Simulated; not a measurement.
# Molecular dynamics of AlTlF₄

Input:

```yaml
accuracy: low
crystal:
  lattice:
    - [5.1418, 0.0, 0.0]
    - [0.0, 5.1418, 0.0]
    - [0.0, 0.0, 12.807]
  atoms:
    - { symbol: Al, position: [0.0, 0.0, 0.0] }
    - { symbol: Al, position: [0.0, 0.0, 0.5] }
    - { symbol: Tl, position: [0.0, 0.5, 0.25] }
    - { symbol: Tl, position: [0.5, 0.0, 0.25] }
    - { symbol: F, position: [0.2763, 0.2237, 0.0] }
    - { symbol: F, position: [0.2763, 0.7763, 0.5] }
    - { symbol: F, position: [0.2237, 0.2763, 0.5] }
    - { symbol: F, position: [0.2237, 0.7237, 0.0] }
    - { symbol: F, position: [0.0, 0.0, 0.1371] }
    - { symbol: F, position: [0.0, 0.0, 0.3629] }
    - { symbol: F, position: [0.0, 0.0, 0.8629] }
    - { symbol: F, position: [0.0, 0.0, 0.6371] }
    - { symbol: Al, position: [0.5, 0.5, 0.5] }
    - { symbol: Al, position: [0.5, 0.5, 0.0] }
    - { symbol: Tl, position: [0.5, 0.0, 0.75] }
    - { symbol: Tl, position: [0.0, 0.5, 0.75] }
    - { symbol: F, position: [0.7763, 0.7237, 0.5] }
    - { symbol: F, position: [0.7763, 0.2763, 0.0] }
    - { symbol: F, position: [0.7237, 0.7763, 0.0] }
    - { symbol: F, position: [0.7237, 0.2237, 0.5] }
    - { symbol: F, position: [0.5, 0.5, 0.6371] }
    - { symbol: F, position: [0.5, 0.5, 0.8629] }
    - { symbol: F, position: [0.5, 0.5, 0.3629] }
    - { symbol: F, position: [0.5, 0.5, 0.1371] }
basis:
  ecutwfc: 420.0
kpoints:
  mp_grid: { grid: [2, 2, 1] }
hamiltonian:
  xc: pbe
scf:
  occupations: { method: fermi_dirac, width: 0.05 }
  lower_state_search: "off"
md:
  timestep: 3.0
  n_steps: 80
  ensemble: nvt_langevin
  temperature: 900.0
  initial_velocities: maxwell_boltzmann
  seed: 959021
  friction: 0.5
```

Launched with:

```bash
$ dft run input.yaml --threads 1 --pin off --max-ram 3072MiB --backend cpu --events-out ev --progress --plain --runs-dir out
```

It starts from an unrelaxed structure (largest force component 0.64 eV/Å).

Output, in part (step lines):

```
md step     0: t =     0.00 fs  T =   862.5 K  F+E_penalty+E_count = -60887.23469710 eV  E_kin = 2.675682 eV  (7 SCF iters)
md step     1: t =     3.00 fs  T =   623.5 K  F+E_penalty+E_count = -60887.22024137 eV  E_kin = 1.934190 eV  (8 SCF iters)
md step     2: t =     6.00 fs  T =   799.6 K  F+E_penalty+E_count = -60887.18208644 eV  E_kin = 2.480426 eV  (8 SCF iters)
md step     3: t =     9.00 fs  T =   948.0 K  F+E_penalty+E_count = -60887.08730945 eV  E_kin = 2.940906 eV  (8 SCF iters)
md step     4: t =    12.00 fs  T =   690.1 K  F+E_penalty+E_count = -60886.93700741 eV  E_kin = 2.140971 eV  (8 SCF iters)
md step     5: t =    15.00 fs  T =   670.3 K  F+E_penalty+E_count = -60886.78086587 eV  E_kin = 2.079385 eV  (8 SCF iters)
md step     6: t =    18.00 fs  T =   574.8 K  F+E_penalty+E_count = -60886.68884549 eV  E_kin = 1.783038 eV  (8 SCF iters)
md step     7: t =    21.00 fs  T =  1017.1 K  F+E_penalty+E_count = -60886.58821487 eV  E_kin = 3.155376 eV  (9 SCF iters)
[... lines left out ...]
md step    80: t =   240.00 fs  T =  1137.6 K  F+E_penalty+E_count = -60885.56053784 eV  E_kin = 3.528978 eV  (9 SCF iters)
```

The steps, from the saved trajectory:

```
time (fs)  T (K)  potential energy less start (eV)
      0.0    862                             0.000
      6.0    800                             0.053
     12.0    690                             0.298
     18.0    575                             0.546
     24.0   1020                             0.770
     30.0    826                             0.846
     36.0    980                             0.890
     42.0    949                             1.022
     48.0    679                             1.014
     54.0    805                             1.026
     60.0   1039                             1.199
     66.0    750                             1.080
     72.0    823                             1.105
     78.0    709                             1.063
     84.0    894                             1.272
     90.0    821                             1.421
     96.0    965                             1.438
    102.0    872                             1.299
    108.0    875                             1.002
    114.0    763                             1.185
    120.0   1092                             1.506
    126.0   1124                             1.618
    132.0    728                             1.545
    138.0    710                             1.761
    144.0    762                             1.929
    150.0   1023                             2.045
    156.0    796                             2.346
    162.0    805                             2.305
    168.0    905                             2.099
    174.0    707                             2.014
    180.0   1114                             1.806
    186.0   1019                             1.780
    192.0    850                             1.929
    198.0    928                             2.153
    204.0   1064                             2.389
    210.0    628                             2.444
    216.0    835                             2.045
    222.0    902                             1.846
    228.0    878                             1.935
    234.0   1028                             1.846
    240.0   1138                             1.674
```

All steps were run. A run of 0.24 ps of so small a system gives no equilibrium averages. The friction is so strong that the motion is overdamped, so the time scale means little. Limits of this set-up: coarse k mesh, low accuracy level.

Mean squared displacements from the first frame to the last, about the centre of mass: Al 0.01 Å², Tl 0.00 Å², F 0.06 Å².

Last frame:

```xyz
24
Lattice="5.1418 0.0000 0.0000 0.0000 5.1418 0.0000 0.0000 0.0000 12.8070" Properties=species:S:1:pos:R:3
Al 0.019 0.062 0.017
Al -0.071 -0.018 6.351
Tl 0.005 2.579 3.221
Tl 2.650 -0.023 3.164
F 1.437 1.017 0.009
F 1.516 4.151 6.291
F 1.020 1.743 6.162
F 1.088 3.810 0.007
F -0.259 0.135 1.786
F -0.158 0.121 4.678
F -0.042 -0.243 10.989
F 0.027 -0.165 8.140
Al 2.510 2.700 6.389
Al 2.626 2.523 -0.020
Tl 2.605 0.004 9.520
Tl 0.065 2.511 9.618
F 4.074 3.612 6.483
F 4.117 1.497 -0.145
F 3.621 4.096 0.253
F 3.755 1.315 6.369
F 2.208 2.489 8.207
F 2.684 2.401 11.086
F 2.554 2.607 4.522
F 2.816 2.302 1.765
```

Run time: 12 min on 1 thread of Arm Neoverse V1, on a shared host, peak memory 0.68 GiB.
